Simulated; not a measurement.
# Ti$_{2}$C (R-3m)

Method: DFT PBE, scalar-relativistic, plane waves, PAW.

Plane waves to 420 eV, a k mesh through Γ of 18×18×18 on the computed 3-atom cell and Gaussian smearing (0.10 eV); no spin polarisation.

The structure is relaxed at this level of theory with its symmetry kept. Whether it is the stable form of this composition wasn't checked.

```cif
data_structure
_symmetry_space_group_name_H-M 'R-3m:H'
_symmetry_Int_Tables_number 166
_cell_length_a 3.0835
_cell_length_b 3.0835
_cell_length_c 14.4820
_cell_angle_alpha 90.000
_cell_angle_beta 90.000
_cell_angle_gamma 120.000
_cell_volume 119.25
loop_
_atom_site_label
_atom_site_type_symbol
_atom_site_symmetry_multiplicity
_atom_site_Wyckoff_symbol
_atom_site_fract_x
_atom_site_fract_y
_atom_site_fract_z
_atom_site_occupancy
Ti1 Ti 6 c 0.33333 0.66667 0.91198 1
C1 C 3 b 0.66667 0.33333 0.83333 1
```

| Quantity | Value |
| --- | --- |
| Space group | R-3m (No. 166) |
| Volume per atom | 13.25 Å³ |
| Formation energy from the elements' standard states (uncorrected) | -0.652 eV/atom |
| Kohn–Sham band gap | none (metal) |
| Density of states at the Fermi level | 1.92 states/eV per cell |
| Löwdin character within 0.5 eV of the Fermi level | Ti 3d 90 % |
| Bader charges (e) | Ti (2 in the cell) 1.04, C (1 in the cell) -2.09 |

Timing: 3 timed runs behind this (inputs of 2 to 4 atoms) needed 2.5 s to 1.9 min of wall time each, on 1 to 4 threads of Intel Xeon Platinum 8259CL (Skylake/Cascade Lake), where recorded. Of these: PBE single point, 1.9 min on one thread. Some hosts were shared, and the program was a development build.
